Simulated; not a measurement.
Level of theory: DFT PBE, scalar-relativistic, plane waves, PAW. Settings: cutoff 420 eV, Γ-centred meshes no coarser than 0.19 Å⁻¹ for metals and 0.3 Å⁻¹ for insulators (2π included), Gaussian smearing.

Temperature and zero-point effects are left out. Only the structures computed here compete, so a lower one can exist. The k mesh leaves about 4 meV/atom of noise in metals. No run is spin-polarised.

4 distinct structures were compared, and only named types are asked about.

(1) Which is lower for MoPd2, the MoSi2 (C11b) or the cubic Laves (C15) structure, and by how much?

Results:

(1) The MoSi2 (C11b) structure, by 312 meV/atom. It takes 15.4 Å³/atom against 15.7.

Run times: 7 of the runs behind this (PBE cell relaxation) took 2.9 s to 8.5 min of wall time each (median 60 s), on 1 to 4 threads of various Arm Neoverse and Intel Xeon processors (where recorded). Some shared hosts; development build.
